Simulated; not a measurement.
# SrZn$_{2}$ (Imma): electronic heat capacity and spin susceptibility from the density of states

Computed with DFT PBE, scalar-relativistic, plane waves, PAW.

Plane waves to 420 eV, a k mesh through Γ of 10×10×10 on the computed 6-atom cell and Gaussian smearing (0.10 eV); no spin polarisation.

Relaxed cell: Imma, a = 4.779 Å, b = 7.775 Å, c = 7.806 Å, α = 90.00°, β = 90.00°, γ = 90.00°, 6 atoms in the primitive cell. Whether it is the stable form of this composition wasn't checked.

The density of states at the Fermi level is 3.242 states/eV in the cell of 6 atoms (2 formula units; both spins, tetrahedra on a 15×15×15 mesh).

Question: What Sommerfeld coefficient and Pauli susceptibility does this give?

Answer: Per formula unit N(E_F) = 1.621 states/eV. γ = (π²/3) k_B² N(E_F) N_A = 2.357 mJ/(mol K²) per state/eV, so γ = 3.8 mJ/(mol K²), a mole of formula units. χ_P = μ_B² N(E_F) N_A = 3.23×10⁻⁵ emu/mol per state/eV gives 5.2×10⁻⁵ emu/mol. This is the bare band result: a measured γ of the same phase is as a rule larger by a factor 1 + λ from phonons and spin fluctuations, the spin part of χ is larger by the Stoner factor, and a measured χ also holds orbital and core terms. N(E_F) at one energy is sensitive to the mesh where the density of states has sharp peaks.

Cost: 1 run of about 5.8 core-minutes, on Arm Neoverse V1 (shared hosts).